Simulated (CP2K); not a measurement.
Crystal: NaBi.

```
CELL_PARAMETERS angstrom
3.40520 0.00000 0.00000
0.00000 3.40520 0.00000
0.00000 0.00000 4.86714
ATOMIC_POSITIONS crystal
Bi 0.00000 0.00000 0.00000
Na 0.50000 0.50000 0.50000
```

The cell is a database's computed one.

Base run:

| Property | Result |
| --- | --- |
| Program | CP2K 2026.2 |
| Functional | WC |
| Potentials or basis | POTENTIAL_UZH Bi GTH-PBE-q5, Na GTH-PBE-q9; TZVP-MOLOPT-PBE-GTH basis |
| Density cutoff | 19048 eV |
| k mesh | 8 × 8 × 6 |
| Occupations | fermi-dirac, width 0.05 eV |
| Spin | no spin polarisation |

Its results: band gap on the k mesh none (metal or under the smearing width); pressure 0.9 GPa.

After a change of settings the same cell gave: band gap on the k mesh none (metal or under the smearing width); pressure 0.0 GPa. Which change was it?
A. functional from WC to LDA
B. functional from WC to revPBE
C. functional from WC to HLE17
D. functional from WC to optB88-vdW

A.

LDA binds more tightly than WC, so the same cell stands under less pressure.

Caveats: the potentials were made for another functional, which shifts forces and pressure; spin-orbit coupling is left out, which moves the levels of the heavy elements; the basis of atomic orbitals isn't converged, which shifts pressures, moduli and gaps.

Runs at the PBE level aren't shown here.

Timing: 6 timed runs behind this (inputs of 2 atoms) needed 36 s to 1.8 min of wall time each (median 40 s), on one thread of Arm Neoverse V2. Launch command: `OMP_NUM_THREADS=1 cp2k.psmp -i nabi_charges.inp -o nabi_charges.out`. The hosts were shared with other jobs, which can slow a run.
